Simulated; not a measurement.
Computed with DFT PBE, scalar-relativistic, plane waves, PAW. All cells share a 420 eV cutoff and Γ-centred k meshes spaced at most about 0.3 Å⁻¹ (2π included). No spin polarisation in the final relaxations.

These are static total energies at zero pressure. Lower structures may exist.

Question: Order these relaxed structures of WN2 by energy, lowest first, with the energy over the lowest of them.
A.

```
W N
1.0
     2.92532    0.00000    0.00000
    -1.46266    2.53340    0.00000
     0.00000    0.00000    3.91261
W N
1 2
Direct
  0.66667 0.33333 0.50000
  0.00000 0.00000 0.81825
  0.00000 0.00000 0.18175
```

B.

```
W N
1.0
     1.50890    0.87116    5.69828
    -1.50890    0.87116    5.69828
     0.00000   -1.74233    5.69828
W N
1 2
Direct
  0.00000 0.00000 0.00000
  0.27251 0.27251 0.27251
  0.72749 0.72749 0.72749
```

Answer: A (0 meV/atom), B (392 meV/atom). Forms: A P-6m2; B cadmium chloride type, R-3m. Counting N atoms around W (those within 1.25 times the shortest such distance or 1.15 times the sum of covalent radii, 1.27 where that leaves under three): A has W 6; B has W 6. A holds N–N pairs (shortest 1.42 Å); in B the shortest N–N distance is 2.71 Å.

No dispersion correction is applied, so the spacing and binding between layers, chains or molecules are poorly described (R-3m), and this can change margins and order among such cells. These runs have no spin–orbit coupling, which can matter for W. The P-6m2 cell at 9.7 Å³/atom was relaxed from a Materials Project cell. The R-3m cell at 15.0 Å³/atom was relaxed from a cell as deposited in COD.

Some types were kept out of the candidates beforehand, so the set may lack a known form.

Timing: of two of the runs behind this (PBE cell relaxation; inputs of 3 atoms), the shorter took 79 s of wall time and the longer 3.5 min, on one thread of Intel Xeon at 2.5 GHz (Skylake/Cascade Lake). Launch command: `dft run input.yaml --threads 1 --pin off --max-ram 2560MiB --backend cpu --events-out ev --progress --plain --runs-dir out`. The hosts were shared with other jobs. The program was a development build.
